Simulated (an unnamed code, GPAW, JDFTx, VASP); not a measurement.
# One calculation of YSb, 4 ways

```
Sb Y
1.0
     0.00000    3.09500    3.09500
     3.09500    0.00000    3.09500
     3.09500    3.09500    0.00000
Sb Y
1 1
Direct
  0.00000 0.00000 0.00000
  0.50000 0.50000 0.50000
```

Alike in all runs: task single point; functional LDA; k mesh 8 × 8 × 8; occupations gaussian, width 0.1 eV; no spin polarisation; no spin-orbit coupling. A missing gap at this level doesn't show that the real crystal is a metal. LDA stands for any of its common fits. Pressure is positive in compression and, in plane waves, holds the error of the finite cutoff.

| program and potentials | plane-wave cutoff (eV) | notes | band gap (eV) | pressure (GPa) |
| --- | --- | --- | --- | --- |
| JDFTx, PseudoDojo-SR-LDA-0.4.1-standard with smoothed tails | 1143 | 13 valence electrons an atom on average | no gap | -3.90 |
| VASP, LDA PAW files Sb, Y_sv, release 54, 520 eV | 520 | 8 valence electrons an atom on average | no gap | -3.74 |
| GPAW, the program's PAW data sets (release 1.2.1) made for this functional | 600 | 13 valence electrons an atom on average | no gap | -4.11 |
| unnamed code, all-electron LAPW, scalar-relativistic | - | - | no gap | -3.87 |

None finds a gap. The pressure spans -4.11 (GPAW, the program's PAW data sets (release 1.2.1) made for this functional) to -3.74 GPa (VASP, LDA PAW files Sb, Y_sv, release 54, 520 eV), with all-electron results at -3.87.

The functional is the same throughout but for its coding, so the spread measures potentials, basis and numerics; runs on potential files found faulty are left out.

How long it took:

|  | JDFTx | VASP | GPAW | unnamed code |
| --- | --- | --- | --- | --- |
| wall time | - | - | - | 5 s |
| run on | 1 thread | 1 core | 1 thread | 1 thread |
| processor | Arm Neoverse V1 | Intel Xeon Platinum 8259CL (Skylake/Cascade Lake) | Arm Neoverse V1 | Intel Xeon Platinum 8488C (Sapphire Rapids) |
| launch command | `jdftx -c 1 -i YSb.in -o YSb.out` | `mpirun -np 1 vasp_std > vasp.out` | `OMP_NUM_THREADS=1 python run.py` | `dft run input.yaml --threads 1 --pin off --max-ram 3072MiB --backend cpu --events-out ev --progress --plain --runs-dir out` |

Each run was timed once on a host shared with other jobs, which can slow it. A time includes anything else that the run computed. The unnamed code was a development build.
